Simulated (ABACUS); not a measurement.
# KNbO3: single point with PBE

The system is KNbO3.

```
Nb K O
1.0
     4.02918    0.00000    0.00000
     0.00000    4.02918    0.00000
     0.00000    0.00000    4.02918
Nb K O
1 1 3
Direct
  0.50000 0.50000 0.50000
  0.00000 0.00000 0.00000
  0.50000 0.50000 0.00000
  0.50000 0.00000 0.50000
  0.00000 0.50000 0.50000
```

Measurements of this composition are mostly on another form, of space group No. 38.

* Program: ABACUS 3.10.1
* Task: single point
* Functional: PBE
* Potentials or basis: PseudoDojo NC SR 0.4.1 PBE standard
* Cutoff: 1143 eV
* Density cutoff: 4572 eV
* Basis: plane waves
* k mesh: 7 × 7 × 7
* Occupations: fermi-dirac, width 0.05 eV
* Spin: no spin polarisation
* Radial cutoff of the potentials (pseudo_rcut): 10 bohr
* SCF threshold on the density: 1e-08
* Max SCF steps: 100
* Eigensolver: dav
* Mixing: broyden
* Mixing share: 0.7
* Symmetry key: 1
* Bands: 24

The pressure is -0.7 GPa. The band gap on the k mesh is 1.58 eV, indirect (least direct gap 2.18 eV).

Levels at points of the mesh, in eV from the valence-band top:
| k point | band 18 | band 19 | band 20 | band 21 | band 22 | band 23 |
| --- | --- | --- | --- | --- | --- | --- |
| (0.00, 0.00, 0.00) | -0.60 | -0.60 | -0.60 | 1.58 | 1.58 | 1.58 |

It took 20 s on 4 MPI ranks on Intel(R) Xeon(R) Platinum 8259CL CPU @ 2.50GHz (Skylake/Cascade Lake), on a shared host, peak memory 0.32 GiB a rank.

Caveat: there are fewer bands than atomic start orbitals, so a level may be missed at k points of high symmetry; an odd mesh through Γ misses points on the zone boundary, where band edges often lie.
